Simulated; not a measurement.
# BaBrF (P4/nmm): settings compared

The runs below take BaBrF through band structure, with LDA, PBEsol, r2SCAN.

Program: an electronic-structure code. These are calculated values, not measurements. Logs are shortened: lines on timing, memory, paths and dates and some standing lists are left out, and cuts for length are marked.

## Step 1: Starting point

The structure is tetragonal, space group P4/nmm (No. 129). The conventional cell has a = 4.508 Å, b = 4.508 Å, c = 7.441 Å, α = 90.00°, β = 90.00°, γ = 90.00°. Around Ba (site symmetry 4mm) lie 4 F at 2.67 Å. Around Br (site symmetry 4mm) lie 5 Ba at 3.40 to 3.41 Å and 4 F at 3.45 Å and 4 Br at 3.89 Å. Around F (site symmetry -4m2) lie 4 Ba at 2.67 Å.

## Step 2: Band structure, LDA

input.yaml reads:

```yaml
crystal:
  lattice:
    - [4.508, 0.0, 0.0]
    - [0.0, 4.508, 0.0]
    - [0.0, 0.0, 7.441]
  atoms:
    - { symbol: Ba, position: [0.0, 0.5, 0.8089] }
    - { symbol: Ba, position: [0.5, 0.0, 0.1911] }
    - { symbol: Br, position: [0.0, 0.5, 0.3503] }
    - { symbol: Br, position: [0.5, 0.0, 0.6497] }
    - { symbol: F, position: [0.5, 0.5, 0.0] }
    - { symbol: F, position: [0.0, 0.0, 0.0] }
hamiltonian:
  xc: lda
  pseudopotentials: { kind: paw }
kpoints:
  mp_grid: { grid: [6, 6, 4] }
  band_path:
    path:
      - [[0.0, 0.0, 0.0], [0.0, 0.5, 0.0], [0.5, 0.5, 0.0], [0.0, 0.0, 0.0], [0.0, 0.0, 0.5], [0.0, 0.5, 0.5], [0.5, 0.5, 0.5], [0.0, 0.0, 0.5]]
      - [[0.0, 0.5, 0.0], [0.0, 0.5, 0.5]]
      - [[0.5, 0.5, 0.0], [0.5, 0.5, 0.5]]
    npoints: 14
scf:
  occupations: { method: fermi_dirac, width: 0.05 }
  n_extra_bands: 15
output:
  forces: true
  stress: true
  eigenvalues: true
  fatbands: true
```

Potentials or basis: built-in PAW.

Command:

```console
> dft run input.yaml --threads 2 --pin off --max-ram 5632MiB --backend cpu --events-out ev --progress --plain --runs-dir out
```

The program printed:

```text
Warning: RAYON_NUM_THREADS=2 ignored (pool sized by the plan → 2); use --threads N
scf.n_extra_bands = 15 over 24 filled bands (N_el = 48.0): the run solves 39 bands
Engine: dft, aarch64-unknown-linux-gnu
Pseudopotentials: kind: paw
Pseudopotential: Ba, paw, valence charge 10, recommended cutoff 420 eV (normal), Ba.paw
Pseudopotential: Br, paw, valence charge 7, recommended cutoff 420 eV (normal), Br.paw
Pseudopotential: F, paw, valence charge 7, recommended cutoff 420 eV (normal), F.paw
Functional definition: SPW92
  exchange = slater_x
  correlation = pw_c
Crystal: 6 atoms, lattice volume = 151.216 Å³
Basis set: ecut = 420 eV, 2977 PW (Γ)
Bands: 39, of which v1, the nominal top of the filled ones, is band 24 counted from 1 (23 counted from 0)
Symmetry: 16 space group operations
Space group: P4/nmm (ITA 129), of the structure as read, at distance tolerance 5.3e-5 Å
k-points: 30 of 144
Non-local potential: Ba, projectors of the file, l = 0: 3, l = 1: 2, l = 2: 2, l = 3: 2
Non-local potential: Br, projectors of the file, l = 0: 2, l = 1: 2, l = 2: 2
Non-local potential: F, projectors of the file, l = 0: 2, l = 1: 2, l = 2: 1
PAW form: soft (Blöchl's): semilocal exchange-correlation on the pseudo side does not see the compensation charge
PAW frozen core: Ba, regenerated for the run's functional, and the local potential with it (the file was generated under x = pbe(κ = 0.804, μ = 0.2195149727645171), c = pbe(β = 0.06672455060314922))
PAW frozen core: Br, regenerated for the run's functional, and the local potential with it (the file was generated under x = pbe(κ = 0.804, μ = 0.2195149727645171), c = pbe(β = 0.06672455060314922))
PAW frozen core: F, regenerated for the run's functional, and the local potential with it (the file was generated under x = pbe(κ = 0.804, μ = 0.2195149727645171), c = pbe(β = 0.06672455060314922))
PAW one-centre angular grid: Ba, 194 points (default); XC on 64 Gauss nodes
PAW one-centre angular grid: Br, 110 points (default); XC on 64 Gauss nodes
PAW one-centre angular grid: F, 110 points (default); XC on 64 Gauss nodes
Initial density: superposition of atomic densities (neutral atoms: chi_scale 0, normalization atom), corrected by the library's trained network
Initial wavefunctions: pseudopotential atomic-orbital guess
Functional: x = slater, c = lda
SCF iter   1: F=—  HF=-18547.832724 eV  |F-HF|=—  |Δ(HF+E_count)|=         —  Δρ=1.02e-2  dr2=1.11e-1  ethr=1.77e-3  ⟨swp⟩=10.4  Hψ=7510  notcnv=0  defer=49
preconditioner: auto → Resta (q_TF=auto, 2.253 Å⁻¹)  ε∞=3.1  [insulator: Δε(μ)=4.577 eV  Ē_g=13.120 eV  σ=0.050 eV  W_gap=1.00  n_scr=36 (ndim 8)  ℏωp=19.1 eV  f_vac=0.003  D(μ)=0.00/eV (n_scr^D=0)  ε∞_Penn≈3.1]
SCF iter   2: F=—  HF=-18547.801430 eV  |F-HF|=—  |Δ(HF+E_count)|=   3.13e-2  Δρ=3.56e-3  dr2=1.03e-2  ethr=2.30e-4  ⟨swp⟩=2.5  Hψ=2288  notcnv=0  defer=253
SCF iter   3: F=—  HF=-18547.799359 eV  |F-HF|=—  |Δ(HF+E_count)|=   2.07e-3  Δρ=1.54e-3  dr2=2.99e-3  ethr=2.16e-5  ⟨swp⟩=2.3  Hψ=1540  notcnv=0  defer=253
SCF iter   4: F=—  HF=-18547.798857 eV  |F-HF|=—  |Δ(HF+E_count)|=   5.02e-4  Δρ=5.32e-4  dr2=2.15e-4  ethr=6.23e-6  ⟨swp⟩=2.1  Hψ=1196  notcnv=0  defer=253
SCF iter   5: F=—  HF=-18547.798827 eV  |F-HF|=—  |Δ(HF+E_count)|=   3.01e-5  Δρ=1.05e-4  dr2=1.22e-5  ethr=4.49e-7  ⟨swp⟩=2.5  Hψ=1527  notcnv=0  defer=253
SCF iter   6: F=—  HF=-18547.798825 eV  |F-HF|=—  |Δ(HF+E_count)|=   1.33e-6  Δρ=1.55e-5  dr2=3.61e-7  ethr=2.55e-8  ⟨swp⟩=2.3  Hψ=1331  notcnv=0  defer=253
SCF iter   7: F=-18547.798826 eV  HF=-18547.798826 eV  |F-HF|=1.11e-9  |Δ(HF+E_count)|=   1.09e-7  Δρ=1.78e-6  dr2=6.53e-9  ethr=2.08e-10  ⟨swp⟩=16.8  Hψ=7990  notcnv=0
SCF 1 converged in 7 iterations: F = -18547.798826 eV  dr2 = 6.53e-9
NSCF: frozen V_eff on 129 k-points
SCF converged after 7 iterations
Free energy (F): -18547.798826 eV
Harris-Foulkes:  -18547.798826 eV  (|F-HF|=1.11e-9)
Internal energy: -18547.798826 eV  (E = F + TS)
E sigma→0 (E₀):  -18547.798826 eV
Fermi energy:    6.949336 eV
--- Per-component energies (eV) ---
  E_band       = -176.935057
  E_kinetic    = 1016.483266
  E_local      = -2545.096358  (includes V_loc(G=0)·N_el)
  E_nonlocal   = 414.459815
  E_hartree    = 929.705945
  E_xc         = -1015.281538
  E_vxc        = -687.244881  (∫ρ·V_xc dr)
  E_paw        = -14811.141055  (= ΣΔE_a)
  E_vpaw       = -234.954686  (= ΣTr[D̂ρ^β])
  E_aug_tail   = 0.004039  (compensation charges beyond the density's cutoff)
  E_ewald      = -2538.137498
  E_core_change = 1.204557  (= ΣΔE_core)
  E_smearing   = -0.000000  (= −TS)
  E_closure    = 0.000000  (closes the sum)
  Σ components = -18547.798826   (vs F -18547.798826, Δ=0.00e0)
--- Forces (eV/Å), atoms counted from 1 ---
  atom   1  Ba     0.00000000     0.00000000     0.20254934
  atom   2  Ba    -0.00000000     0.00000000    -0.20254934
  atom   3  Br    -0.00000000     0.00000000    -0.03596857
  atom   4  Br     0.00000000     0.00000000     0.03596857
  atom   5  F     -0.00000000     0.00000000    -0.00000000
  atom   6  F      0.00000000     0.00000000    -0.00000000
  max |Σ_I F_I| component: 6.25e-17 eV/Å
--- Stress (GPa, compression-positive) ---
       -3.490611       0.000000      -0.000000
        0.000000      -3.490611       0.000000
       -0.000000       0.000000      -3.208924
  P = ⅓ Tr σ = -3.3967 GPa (-33.967 kbar)
--- Band table (eV; the first three rows and the last of 30) ---
  k-point 0: bands = ["-20.5028", "-20.3362", "-16.1216", "-16.1018", "-8.2801", "-7.9115", "-5.7276", "-5.7276", "-5.4358", "-5.4336", "-5.4336", "-5.3013", "1.4378", "1.5660", "1.6447", "1.6447", "2.1287", "2.1287", "3.3169", "3.7625", "3.7625", "4.5248", "4.5782", "4.5782", "9.2036", "9.6084", "10.4912", "10.7954", "10.9095", "11.6068", "11.9206", "12.2689", "12.5172", "12.5172", "13.0090", "13.0090", "14.2621", "14.2794", "14.3743"]
  k-point 1: bands = ["-20.5014", "-20.3377", "-16.1216", "-16.1018", "-8.2993", "-7.9002", "-5.7218", "-5.7218", "-5.4401", "-5.4401", "-5.4237", "-5.2849", "1.4071", "1.5642", "1.6517", "1.6517", "2.1087", "2.1087", "3.3617", "3.8105", "3.8105", "4.2713", "4.5485", "4.5485", "9.3823", "10.0480", "10.4790", "10.9305", "10.9743", "11.7877", "11.9108", "11.9981", "12.5729", "12.5729", "12.9338", "12.9338", "14.1049", "14.4000", "14.6690"]
  k-point 2: bands = ["-20.4999", "-20.3393", "-16.1215", "-16.1018", "-8.3172", "-7.8903", "-5.7156", "-5.7156", "-5.4470", "-5.4470", "-5.4112", "-5.2687", "1.3750", "1.5633", "1.6590", "1.6590", "2.0886", "2.0886", "3.4641", "3.8624", "3.8624", "3.9797", "4.5144", "4.5144", "9.8253", "9.9150", "10.6233", "11.0620", "11.2033", "11.6381", "12.0145", "12.4126", "12.7138", "12.7138", "12.7646", "12.7646", "13.4991", "14.3799", "14.5462"]
  k-point 29: bands = ["-20.3354", "-20.3354", "-16.2577", "-16.2577", "-8.0269", "-8.0269", "-5.7369", "-5.7369", "-5.6190", "-5.6190", "-5.4331", "-5.4331", "1.4255", "1.4255", "2.0757", "2.0757", "2.1886", "2.1886", "3.0416", "3.0416", "3.9440", "3.9440", "4.2593", "4.2593", "11.3109", "11.3109", "11.5340", "11.5340", "12.5540", "12.5540", "12.6017", "12.6017", "13.4926", "13.4926", "13.7025", "13.7025", "13.7147", "13.7147", "14.3642"]
```

It took 21 s on 2 threads of Arm Neoverse V2, shared host; peak memory 0.61 GiB.

What came out:

* Free energy: -18547.7988 eV
* Pressure: -3.4 GPa
* Largest force: 0.203 eV/Å
* Band gap on the k mesh: 4.63 eV, direct
* Band gap along the path: 4.63 eV, direct

Forces in eV/Å, atoms in the order of the input:
```
Ba   0.000  0.000  0.203
Ba   0.000  0.000 -0.203
Br   0.000  0.000 -0.036
Br   0.000  0.000  0.036
F    0.000  0.000  0.000
F    0.000  0.000  0.000
```

Stress tensor (GPa, compression positive):
```
-3.49  0.00  0.00
 0.00 -3.49  0.00
 0.00  0.00 -3.21
```

Levels at the corners of the path, in eV from the valence-band top:
```
point  band 22  band 23  band 24  band 25  band 26  band 27
    Γ    -0.05     0.00     0.00     4.63     5.03     5.91
    X    -0.69    -0.34    -0.34     5.70     5.70     6.18
    M    -0.69    -0.33    -0.33     6.07     6.07     6.64
    Γ    -0.05     0.00     0.00     4.63     5.03     5.91
    Z    -0.60    -0.06    -0.06     5.25     5.34     6.05
    R    -0.66    -0.31    -0.31     5.93     5.93     6.98
    A    -0.63    -0.32    -0.32     6.73     6.73     6.96
    Z    -0.60    -0.06    -0.06     5.25     5.34     6.05
    X    -0.69    -0.34    -0.34     5.70     5.70     6.18
    R    -0.66    -0.31    -0.31     5.93     5.93     6.98
    M    -0.69    -0.33    -0.33     6.07     6.07     6.64
    A    -0.63    -0.32    -0.32     6.73     6.73     6.96
```

Caveat: spin-orbit coupling is left out, which moves the levels of the heavy elements; the PAW data sets come from PBE, with cores solved anew for the run's functional, which leaves a small shift of forces and pressure. As with any semilocal functional, this LDA gap is likely too small.

(Continued in part 2 of 2.)
